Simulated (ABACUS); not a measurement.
TiAu in ABACUS: the effect of functional

Crystal: TiAu.

```xyz
2
Lattice="3.0063 0.0000 0.0000 -1.5031 2.6035 0.0000 0.0000 0.0000 4.5842" Properties=species:S:1:pos:R:3 pbc="T T T"
Au    0.0000    1.7357    2.2921
Ti    0.0000    0.0000    0.0000
```

Measurements of this composition are mostly on another form, of space group No. 51.

The cell isn't the ideal one: volume scaled by 1.02.

Alike in all runs:

| Property | Result |
| --- | --- |
| Program | ABACUS 3.10.1 |
| Task | equation of state |
| Potentials or basis | SG15 ONCV 1.2 PBE |
| Cutoff | 1143 eV |
| Density cutoff | 4572 eV |
| Basis | plane waves |
| k mesh | 7 × 7 × 4 |
| Occupations | fermi-dirac, width 0.05 eV |
| Spin | no spin polarisation |

One run gave: pressure -13.0 GPa. Which functional did it use?
A. LDA
B. TPSS
C. r2SCAN
D. PBEsol

A.

| functional | pressure (GPa) |
| --- | --- |
| LDA | -13.0 |
| PBEsol | -9.1 |
| r2SCAN | -6.4 |
| TPSS | -6.5 |

Caveats: the potentials were made for another functional, which shifts forces and pressure.

Wall times with 2 atoms in the input: LDA equation of state, 8.6 s; PBEsol equation of state, 8.6 s; r2SCAN equation of state, 30 s; TPSS equation of state, 30 s. They ran on 4 MPI ranks of Intel Xeon Platinum 8488C (Sapphire Rapids). Each time covers all that its run computed. The hosts were shared with other jobs, which can slow a run.
